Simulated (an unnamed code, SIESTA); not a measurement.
Given: the input of a run of the unnamed code on TiPd2. Atoms were shifted at random by some hundredths of an Å from the given cell, which wasn't relaxed again for these runs. The cell comes from a database or a generator and needn't be the stable form of this composition.

File input.yaml:

```yaml
crystal:
  lattice:
    - [-1.637398, 1.637398, 4.388233]
    - [1.637398, -1.637398, 4.388233]
    - [1.637398, 1.637398, -4.388233]
  atoms:
    - { symbol: Pd, position: [0.361259, 0.342768, 0.009118] }
    - { symbol: Pd, position: [0.653776, 0.661672, 0.008241] }
    - { symbol: Ti, position: [-0.010956, -0.002679, -0.001909] }
kpoints:
  mp_grid: { grid: [11, 11, 11] }
scf:
  occupations: { method: fermi_dirac, width: 0.05 }
hamiltonian:
  xc: pbesol
  pseudopotentials: { kind: all_electron, lapw: { basis_error: 0.001 } }
output:
  forces: true
  stress: true
  eigenvalues: true
  populations: true
```

Potentials or basis: all-electron LAPW, scalar-relativistic.

Run with:

```bash
$ dft run input.yaml --threads 2 --pin off --max-ram 8192MiB --backend cpu --events-out ev --progress --plain --runs-dir out
```

Question: Translate it to SIESTA 5.4.2. Potentials or basis there: files PseudoDojo sr-pbesol-0.4.1-standard, DZP (energy shift 0.003 Ry; two zetas on semicore shells).

Answer: As run (cutoffs and basis follow the program's own potentials, and thresholds, step limits or extra output files can differ):

File TiPd2.fdf:

```
SystemName                      TiPd2
SystemLabel                     TiPd2
NumberOfSpecies                 2
NumberOfAtoms                   3
%block ChemicalSpeciesLabel
  1  46 Pd
  2  22 Ti
%endblock ChemicalSpeciesLabel

LatticeConstant                 1.0 Ang
%block LatticeVectors
    -1.6373980000     1.6373980000     4.3882330000
     1.6373980000    -1.6373980000     4.3882330000
     1.6373980000     1.6373980000    -4.3882330000
%endblock LatticeVectors
AtomicCoordinatesFormat         Fractional
%block AtomicCoordinatesAndAtomicSpecies
     0.3612590000     0.3427680000     0.0091180000  1  Pd
     0.6537760000     0.6616720000     0.0082410000  1  Pd
    -0.0109560000    -0.0026790000    -0.0019090000  2  Ti
%endblock AtomicCoordinatesAndAtomicSpecies

%block kgrid.MonkhorstPack
   11   0   0  0.0
    0  11   0  0.0
    0   0  11  0.0
%endblock kgrid.MonkhorstPack
XC.Functional                   GGA
XC.Authors                      PBEsol
PAO.BasisSize                   DZP
PAO.EnergyShift                 0.003 Ry
Mesh.Cutoff                     800 Ry
OccupationFunction              FD
ElectronicTemperature           0.05 eV
MaxSCFIterations                120
SCF.MustConverge                false
SCF.Mixer.Method                Pulay
SCF.Mixer.Weight                0.25
SCF.Mixer.History               8
SCF.DM.Tolerance                5.0e-05
SCF.H.Tolerance                 1.0e-03 eV
WriteForces                     true
Charge.Mulliken                 end
%block PAO.Basis
  Pd 5
  n=4 0 2
    2.827 0.000
  n=5 0 2
    8.651 0.000
  n=4 1 2
    3.241 0.000
  n=5 1 1
    8.651
  n=4 2 2
    5.842 0.000
  Ti 5
  n=3 0 2
    3.151 0.000
  n=4 0 2
    8.703 0.000
  n=3 1 2
    3.568 0.000
  n=4 1 1
    8.703
  n=3 2 2
    6.267 0.000
%endblock PAO.Basis
```

Potentials or basis: PseudoDojo 0.4 standard (PBEsol files), converted to PSML, two zetas on semicore shells, DZP (energy shift 0.003 Ry; two zetas on semicore shells).

Command:

```console
$ siesta TiPd2.fdf > TiPd2.out 2>&1
```

Both were run:

|  | unnamed code | SIESTA |
| --- | --- | --- |
| Pressure | -7.2 GPa | -6.7 GPa |

Where the unnamed code's input types no cutoff or centring, it takes its own default and a Γ-centred mesh.

Pressure is positive in compression.

Wall times with 3 atoms in the input: PBEsol single point in the unnamed code, 7.5 min on 2 threads, on Arm Neoverse V2. The hosts were shared with other jobs. The unnamed code was a development build.
